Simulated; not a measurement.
A 6-atom cell of CsBH4 (F-43m) from a materials database, relaxed with r2SCAN in a plane-wave code: it is cubic, F-43m (No. 216); conventional cell a = 7.335 Å, 16.44 Å³ an atom. Cs is surrounded by 12 H at 3.12 Å and 6 B at 3.67 Å; B is surrounded by 4 H at 1.23 Å and 6 Cs at 3.67 Å; H is surrounded by 1 B at 1.23 Å and 3 Cs at 3.12 Å. The primitive cell holds 6 atoms in 98.66 Å³. No spin polarisation and no zero-point or thermal motion.

Computed values: HSE06 (4×4×4) gives a least gap of 6.91 eV, with the direct gap within 0.05 eV of it. r2SCAN's ε∞ is 2.26. PBEsol's static dielectric constant, on its own cell and averaged over directions, is 5.1.

(1) What is the density?

(2) At what wavelength does absorption set in by HSE06, excitons left aside?

(3) What refractive index and reflectivity at normal incidence follow, below the gap and above the phonons?

(4) As a gate dielectric 3 nm thick, what equivalent oxide thickness and capacitance would it have, with 3.9 for amorphous SiO₂?

## Answers

(1) The cell holds 1 Cs, 1 B, 4 H: M = 1×132.905 + 1×10.810 + 4×1.008 = 147.75 u in V = 98.66 Å³. ρ = 1.66054 × M/V = 1.66054 × 147.75/98.66 = 2.487 g/cm³, for the static r2SCAN lattice.

(2) λ = 1239.84 eV nm/E: 179 nm for the least gap. That lies in the ultraviolet, so by this gap the crystal is transparent to visible light.

(3) n = √2.26 = 1.503; R = ((n − 1)/(n + 1))² = (0.503/2.503)² = 4.0 % a face.

(4) EOT = t × 3.9/κ = 3 × 3.9/5.1 = 2.29 nm; C/A = ε₀κ/t = 8.854 × 5.1/3 = 15.1 fF/µm². This takes the ideal crystal's mean κ, without interface layers.

Spin-orbit coupling is left out.

The meshes of the hybrids are coarse, so their gaps aren't converged to the digits shown.

Timing: 8 timed runs behind this needed 1.2 to 30 s of wall time each (median 5.6 s), on 4 threads of Arm Neoverse V1. For example: PBE band structure (6 atoms), 2.2 s; PBE relaxation (6 atoms), 3 s; PBEsol relaxation (6 atoms), 3.5 s; r2SCAN relaxation (6 atoms), 7.7 s; PBEsol phonon run, 16 s; HSE06 single point (6 atoms), 30 s. The times give a sense of scale, and aren't a controlled comparison. The hosts were shared, so the times are rough. The program was a development build.
